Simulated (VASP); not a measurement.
# HfTe2 in VASP: notebook

Runs on HfTe2. Level: PBE+D3(BJ). Tasks: single point.

Program: VASP 6.6.1. These are calculated values, not measurements. Logs are shortened: lines on timing, memory, paths and dates and some standing lists are left out, and cuts for length are marked.

## (1) The cell of the first run

The cell holds a slab with vacuum, 3 atoms: a = 3.903 Å, b = 3.903 Å, c = 33.167 Å, α = 90.00°, β = 90.00°, γ = 120.00°.

## (2) Single point, PBE+D3(BJ)

INCAR

```
SYSTEM = HfTe2
PREC = Accurate ; ENCUT = 400
EDIFF = 1E-6 ; ISMEAR = 0
SIGMA = 0.1 ; LREAL = .FALSE.
LASPH = .TRUE. ; NELM = 120
ALGO = Normal ; ISIF = 2
LWAVE = .FALSE. ; LCHARG = .TRUE.
LDIPOL = .TRUE. ; IDIPOL = 3
DIPOL = 0.5 0.5 0.500 ; GGA = PE
IVDW = 12 ; LELF = .TRUE.
LVHAR = .TRUE. ; LVACPOTAV = .TRUE.
NBANDS = 18 ; GGA_COMPAT = .FALSE.
NELMDL = -8
```

KPOINTS

```
regular mesh
0
G
  12 12 1
  0 0 0
```

POSCAR

```
HfTe2
1.0
    3.9030000000      0.0000000000      0.0000000000
   -1.9515000000      3.3800971510      0.0000000000
    0.0000000000      0.0000000000     33.1672842020
Te Hf
2 1
Direct
    0.6666666667      0.3333333333      0.4458351794
    0.3333333333      0.6666666667      0.5541648206
    0.0000000000      0.0000000000      0.5000000000
```

Potentials or basis: VASP PAW PBE potentials, release 64 (Te, Hf_pv).

Command:

```sh
cat potpaw_PBE.64/Te/POTCAR potpaw_PBE.64/Hf_pv/POTCAR > POTCAR
mpirun -np 1 vasp_std > vasp.out
```

OUTCAR:

```text
SYSTEM = HfTe2
   PREC = Accurate
   ENCUT = 400
   EDIFF = 1E-6
   ISMEAR = 0
   LREAL = .FALSE.
   LASPH = .TRUE.
   NELM = 120
   ISIF = 2
   GGA = PE
   IVDW = 12
   NELMDL = -8
 IVDW          = 12

 ion  position               nearest neighbor table
   1  0.667  0.333  0.446-   3 2.88   3 2.88   3 2.88
   2  0.333  0.667  0.554-   3 2.88   3 2.88   3 2.88
   3  0.000  0.000  0.500-   1 2.88   2 2.88   1 2.88   2 2.88   1 2.88   2 2.88

  LATTYP: Found a hexagonal cell.
 ALAT       =     3.9030000000
 C/A-ratio  =     8.4978950044

  Lattice vectors:

 A1 = (   3.9030000000,   0.0000000000,   0.0000000000)
 A2 = (  -1.9515000000,   3.3800971510,   0.0000000000)
 A3 = (   0.0000000000,   0.0000000000,  33.1672842020)

Analysis of symmetry for initial positions (statically):
=====================================================================
 Subroutine PRICEL returns:
 Original cell was already a primitive cell.

 Routine SETGRP: Setting up the symmetry group for a
 hexagonal supercell.

 Subroutine GETGRP returns: Found 12 space group operations
 (whereof 12 operations were pure point group operations)
 out of a pool of 24 trial point group operations.

The static configuration has the point symmetry D_3d.

Analysis of symmetry for dynamics (positions and initial velocities):
=====================================================================
 Subroutine PRICEL returns:
 Original cell was already a primitive cell.

 Routine SETGRP: Setting up the symmetry group for a
 hexagonal supercell.

 Subroutine GETGRP returns: Found 12 space group operations
 (whereof 12 operations were pure point group operations)
 out of a pool of 24 trial point group operations.

The dynamic configuration has the point symmetry D_3d.

 Subroutine INISYM returns: Found 12 space group operations
 (whereof 12 operations are pure point group operations),
 and found     1 'primitive' translations

----------------------------------------------------------------------------------------

                                     Primitive cell

  volume of cell :     437.5600

  direct lattice vectors                    reciprocal lattice vectors
     3.903000000  0.000000000  0.000000000     0.256213169  0.147924742  0.000000000
    -1.951500000  3.380097151  0.000000000     0.000000000  0.295849485  0.000000000
     0.000000000  0.000000000 33.167284202     0.000000000  0.000000000  0.030150192

[... 83 lines left out ...]
   IBRION =     -1    ionic relax: 0-MD 1-quasi-New 2-CG
   NFREE  =      0    steps in history (QN), initial steepest desc. (CG)
   ISIF   =      2    stress and relaxation
   ISYM   =      2    0-nonsym 1-usesym 2-fastsym
   POTIM  = 0.5000    time-step for ionic-motion
   TEBEG  =    0.0;   TEEND  =   0.0 temperature during run
   PSTRESS=    0.0 pullay stress
   NELECT =      22.0000    total number of electrons
   NUPDOWN=      -1.0000    fix difference up-down
   EMIN   =  10.00;   EMAX   =-10.00  energy-range for DOS
   EFERMI =   0.00;   METHOD = LEGACY
   ISMEAR =     0;   SIGMA  =   0.10  broadening in eV -4-tet -1-fermi 0-gaus
   EFERMI_NEDOS =   21; number of points for ismear=-14 and -15
   IALGO  =     38    algorithm
   IMIX   =      4    mixing-type and parameters
     AMIX     =   0.40;   BMIX     =  1.00
     AMIX_MAG =   1.60;   BMIX_MAG =  1.00
  volume/ion in A,a.u.               =     145.85       984.27
  Fermi-wavevector in a.u.,A,eV,Ry     =   0.604231  1.141831  4.967424  0.365095
  Thomas-Fermi vector in A             =   1.657507
   LORBIT       =      0    0 simple, 1 ext, 2 COOP (PROOUT), +10 PAW based schemes
   GGA     = PE    functional components
   LHFCALC =     F    Hartree Fock is set to
   AEXX    =    0.0000 exact exchange contribution
   IVDW    =    12    specifies the selected vdW correction
   LEPSILON=     F    determine dielectric tensor
   LRPA    =     F    only Hartree local field effects (RPA)
 non-spin polarized calculation
 Gauss-broadening in eV      SIGMA  =   0.10
  energy-cutoff  :      400.00
  volume of cell :      437.56
 maximum number of plane-waves:      7999
 NGX is ok and might be reduce to    28
   NGX = 13   NGY = 13   NGZ =109

 number of electron      22.0000001 magnetization

 dipolmoment           0.000000      0.000000     -0.000000 electrons x Angstroem

 Free energy of the ion-electron system (eV)
  ---------------------------------------------------
  ext. energy  EPLUGINS =         0.00000000
  ---------------------------------------------------
  free energy    TOTEN  =       -18.65379827 eV

  energy without entropy =      -18.64872063  energy(sigma->0) =      -18.65125945

 E-fermi :  -2.5905     XC(G=0):  -2.3141

 val. band max:       -2.6226148861   @ k =   0.4167  -0.0000   0.0000
 cond. band min:      -2.5192970519   @ k =   0.0833  -0.0000   0.0000
 fundamental gap:      0.1033178342
 Fermi energy:        -2.5905045910

 k-point     1 :       0.0000    0.0000    0.0000
  band No.  band energies     occupation
      1     -34.0960      2.00000
      2     -34.0960      2.00000
      3     -34.0873      2.00000
      4     -14.6409      2.00000
      5     -13.6607      2.00000
      6      -7.1985      2.00000
[... 376 lines left out ...]
      5     -13.0301      2.00000
      6      -6.8505      2.00000
[... 10 lines left out ...]
     17       2.1152      0.00000
     18       4.0131      0.00000

------------------------ aborting loop because EDIFF is reached ----------------------------------------

 vacuum level on the upper side and lower side of the slab       (xc-potential included)        -0.123        -0.123

 Edisp (eV)   -0.91281

 E8    (eV) :    -0.4657

  FORCE on cell =-STRESS in cart. coord.  units (eV):
  Direction    XX          YY          ZZ          XY          YZ          ZX
  --------------------------------------------------------------------------------------
  -------------------------------------------------------------------------------------
  Total      -0.10541    -0.10541    -0.13011     0.00000    -0.00000     0.00000
  in kB      -0.38597    -0.38597    -0.47641     0.00000    -0.00000     0.00000
  external pressure =       -0.42 kB  Pullay stress =        0.00 kB

 VOLUME and BASIS-vectors are now :
 -----------------------------------------------------------------------------
  energy-cutoff  :      400.00
  volume of cell :      437.56
      direct lattice vectors                 reciprocal lattice vectors
     3.903000000  0.000000000  0.000000000     0.256213169  0.147924742  0.000000000
    -1.951500000  3.380097151  0.000000000     0.000000000  0.295849485  0.000000000
     0.000000000  0.000000000 33.167284202     0.000000000  0.000000000  0.030150192

 POSITION                                       TOTAL-FORCE (eV/Angst)
 -----------------------------------------------------------------------------------
      1.95150      1.12670     14.78714        -0.000000      0.000000      0.030715
     -0.00000      2.25340     18.38014         0.000000     -0.000000     -0.030715
      0.00000      0.00000     16.58364        -0.000000     -0.000000      0.000000
 -----------------------------------------------------------------------------------
    total drift:                               -0.000000      0.000000      0.000000

  FREE ENERGIE OF THE ION-ELECTRON SYSTEM (eV)
  ---------------------------------------------------
  free  energy   TOTEN  =       -19.5666109456 eV

  energy  without entropy=      -19.5615333103  energy(sigma->0) =      -19.56407213

 vacuum level on the upper side and lower side of the slab         2.098         2.098
```

stdout:

```text
POSCAR found type information on POSCAR TeHf
 POSCAR found :  2 types and       3 ions
 scaLAPACK will be used
 LDA part: xc-table for (Slater+PW92), standard interpolation
 POSCAR, INCAR and KPOINTS ok, starting setup
 FFT: planning ... GRIDC
 FFT: planning ... GRID_SOFT
 FFT: planning ... GRID
 WAVECAR not read
 entering main loop
```

It took 3.4 min on 1 thread of Intel Xeon 8481C, shared host; peak memory 0.49 GiB.

What came out:

```
Free energy                     : -19.5666 eV
Largest force                   : 0.031 eV/Å
Band gap on the k mesh          : zero (bands 11 and 12 overlap by 0.55 eV)
Dispersion energy per atom      : -0.304 eV
Work function of the upper face : 4.69 eV
Work function of the lower face : 4.69 eV
```

Forces on the atoms (eV/Å):
```
Te   0.000  0.000  0.031
Te   0.000  0.000 -0.031
Hf   0.000  0.000  0.000
```

Caveat: spin-orbit coupling is left out, which moves the levels of the heavy elements.

## (3) Single point, PBE+D3(BJ)

INCAR

```
SYSTEM = HfTe2
PREC = Accurate ; ENCUT = 400
EDIFF = 1E-6 ; ISMEAR = 0
SIGMA = 0.1 ; LREAL = .FALSE.
LASPH = .TRUE. ; NELM = 120
ALGO = Normal ; ISIF = 2
LWAVE = .FALSE. ; LCHARG = .FALSE.
LDIPOL = .TRUE. ; IDIPOL = 3
DIPOL = 0.5 0.5 0.500 ; GGA = PE
IVDW = 12 ; NBANDS = 18
GGA_COMPAT = .FALSE. ; NELMDL = -8
```

KPOINTS

```
Automatic mesh
0
G
  12 12 1
  0 0 0
```

POSCAR

```
HfTe2
1.0
    3.9030000000      0.0000000000      0.0000000000
   -1.9515000000      3.3800971510      0.0000000000
    0.0000000000      0.0000000000     33.1672842020
Te Hf
2 1
Direct
    0.6666666667      0.3333333333      0.4439658674
    0.3333333333      0.6666666667      0.5560341326
    0.0000000000      0.0000000000      0.5000000000
```

Potentials or basis: VASP PAW PBE potentials, release 64 (Te, Hf_pv).

Command:

```sh
cat potpaw_PBE.64/Te/POTCAR potpaw_PBE.64/Hf_pv/POTCAR > POTCAR
mpirun -np 1 vasp_std > vasp.out
```

Wall time 5 min (1 thread of Intel Xeon 8481C, shared host); peak memory 0.48 GiB.

It converged, with:

* Free energy: -19.5274 eV
* Largest force: 0.595 eV/Å
* Band gap on the k mesh: zero (bands 11 and 12 overlap by 0.64 eV)
* Dispersion energy per atom: -0.300 eV

Forces in eV/Å, atoms in the order of the input:
```
Te   0.000  0.000  0.595
Te   0.000  0.000 -0.595
Hf   0.000  0.000  0.000
```

Levels at points of the mesh, in eV from the Fermi level:
| k point | band 9 | band 10 | band 11 | band 12 | band 13 | band 14 |
| --- | --- | --- | --- | --- | --- | --- |
| (0.00, 0.00, 0.00) | -1.65 | 0.54 | 0.54 | 0.83 | 1.05 | 1.05 |
| (0.50, 0.00, 0.00) | -2.00 | -1.89 | -0.86 | -0.10 | 2.65 | 2.81 |

Caveat: spin-orbit coupling is left out, which moves the levels of the heavy elements.

## (4) Single point, PBE+D3(BJ)

INCAR

```
  PREC = Accurate
  ENCUT = 400
  EDIFF = 1E-6
  ISMEAR = 0
  SIGMA = 0.1
  LREAL = False
  LASPH = True
  NELM = 120
  ALGO = Normal
  ISIF = 2
  LWAVE = False
  LCHARG = False
  LDIPOL = True
  IDIPOL = 3
  DIPOL = 0.5 0.5 0.500
  GGA = PE
  IVDW = 12
  NBANDS = 18
  GGA_COMPAT = False
  NELMDL = -8
```

KPOINTS

```
regular mesh
0
Gamma
  12 12 1
```

POSCAR

```
HfTe2
1.0
    3.9030000000      0.0000000000      0.0000000000
   -1.9515000000      3.3800971510      0.0000000000
    0.0000000000      0.0000000000     33.1672842020
Te Hf
2 1
Direct
    0.6666666667      0.3333333333      0.4420814804
    0.3333333333      0.6666666667      0.5579185196
    0.0000000000      0.0000000000      0.5000000000
```

Potentials or basis: VASP PAW PBE potentials, release 64 (Te, Hf_pv).

Command:

```sh
cat potpaw_PBE.64/Te/POTCAR potpaw_PBE.64/Hf_pv/POTCAR > POTCAR
mpirun -np 1 vasp_std > vasp.out
```

OUTCAR:

```text
PREC = Accurate
   ENCUT = 400
   EDIFF = 1E-6
   ISMEAR = 0
   LREAL = False
   LASPH = True
   NELM = 120
   ISIF = 2
   GGA = PE
   IVDW = 12
   NELMDL = -8
 IVDW          = 12

 ion  position               nearest neighbor table
   1  0.667  0.333  0.442-   3 2.96   3 2.96   3 2.96
   2  0.333  0.667  0.558-   3 2.96   3 2.96   3 2.96
   3  0.000  0.000  0.500-   1 2.96   2 2.96   1 2.96   2 2.96   1 2.96   2 2.96

  LATTYP: Found a hexagonal cell.
 ALAT       =     3.9030000000
 C/A-ratio  =     8.4978950044

  Lattice vectors:

 A1 = (   3.9030000000,   0.0000000000,   0.0000000000)
 A2 = (  -1.9515000000,   3.3800971510,   0.0000000000)
 A3 = (   0.0000000000,   0.0000000000,  33.1672842020)

Analysis of symmetry for initial positions (statically):
=====================================================================
 Subroutine PRICEL returns:
 Original cell was already a primitive cell.

 Routine SETGRP: Setting up the symmetry group for a
 hexagonal supercell.

 Subroutine GETGRP returns: Found 12 space group operations
 (whereof 12 operations were pure point group operations)
 out of a pool of 24 trial point group operations.

The static configuration has the point symmetry D_3d.

[... 168 lines left out ...]
 k-point     1 :       0.0000    0.0000    0.0000
  band No.  band energies     occupation
      1     -34.1960      2.00000
      2     -34.1960      2.00000
      3     -34.1581      2.00000
      4     -14.3432      2.00000
      5     -13.5958      2.00000
      6      -7.1322      2.00000
[... 376 lines left out ...]
      5     -12.8335      2.00000
      6      -6.5766      2.00000
[... 10 lines left out ...]
     17       1.6701      0.00000
     18       3.7890      0.00000

------------------------ aborting loop because EDIFF is reached ----------------------------------------

 vacuum level on the upper side and lower side of the slab       (xc-potential included)        -0.005        -0.005

 Edisp (eV)   -0.88682

 E8    (eV) :    -0.4517

  FORCE on cell =-STRESS in cart. coord.  units (eV):
  Direction    XX          YY          ZZ          XY          YZ          ZX
  --------------------------------------------------------------------------------------
  -------------------------------------------------------------------------------------
  Total      -1.78064    -1.78064    -4.34094     0.00000     0.00000     0.00000
  in kB      -6.52002    -6.52002   -15.89488     0.00000     0.00000     0.00000
  external pressure =       -9.64 kB  Pullay stress =        0.00 kB

 VOLUME and BASIS-vectors are now :
 -----------------------------------------------------------------------------
  energy-cutoff  :      400.00
  volume of cell :      437.56
      direct lattice vectors                 reciprocal lattice vectors
     3.903000000  0.000000000  0.000000000     0.256213169  0.147924742  0.000000000
    -1.951500000  3.380097151  0.000000000     0.000000000  0.295849485  0.000000000
     0.000000000  0.000000000 33.167284202     0.000000000  0.000000000  0.030150192

 POSITION                                       TOTAL-FORCE (eV/Angst)
 -----------------------------------------------------------------------------------
      1.95150      1.12670     14.66264        -0.000000      0.000000      1.124391
     -0.00000      2.25340     18.50464         0.000000     -0.000000     -1.124391
      0.00000      0.00000     16.58364        -0.000000      0.000000      0.000000
 -----------------------------------------------------------------------------------
    total drift:                                0.000000      0.000000      0.000000

  FREE ENERGIE OF THE ION-ELECTRON SYSTEM (eV)
  ---------------------------------------------------
  free  energy   TOTEN  =       -19.4193202593 eV

  energy  without entropy=      -19.4163143381  energy(sigma->0) =      -19.41781730

 vacuum level on the upper side and lower side of the slab         2.088         2.088
```

stdout:

```text
POSCAR found type information on POSCAR TeHf
 POSCAR found :  2 types and       3 ions
 scaLAPACK will be used
 LDA part: xc-table for (Slater+PW92), standard interpolation
 POSCAR, INCAR and KPOINTS ok, starting setup
 FFT: planning ... GRIDC
 FFT: planning ... GRID_SOFT
 FFT: planning ... GRID
 WAVECAR not read
 entering main loop
```

Wall time 3.3 min (1 thread of Intel Xeon 8481C, shared host); peak memory 0.49 GiB.

Results:

- Free energy: -19.4193 eV
- Largest force: 1.124 eV/Å
- Band gap on the k mesh: zero (bands 11 and 12 overlap by 0.74 eV)
- Dispersion energy per atom: -0.296 eV

Forces in eV/Å, atoms in the order of the input:
```
Te   0.000  0.000  1.124
Te   0.000  0.000 -1.124
Hf   0.000  0.000  0.000
```

Levels at points of the mesh, in eV from the Fermi level:
| k point | band 9 | band 10 | band 11 | band 12 | band 13 | band 14 |
| --- | --- | --- | --- | --- | --- | --- |
| (0.00, 0.00, 0.00) | -1.47 | 0.63 | 0.63 | 0.75 | 1.12 | 1.12 |
| (0.50, 0.00, 0.00) | -1.88 | -1.83 | -0.73 | -0.11 | 2.70 | 2.90 |

Caveat: spin-orbit coupling is left out, which moves the levels of the heavy elements.

(Continued in part 2 of 2.)

The gap in the log of VASP goes by the Fermi energy; the results here count the filled bands.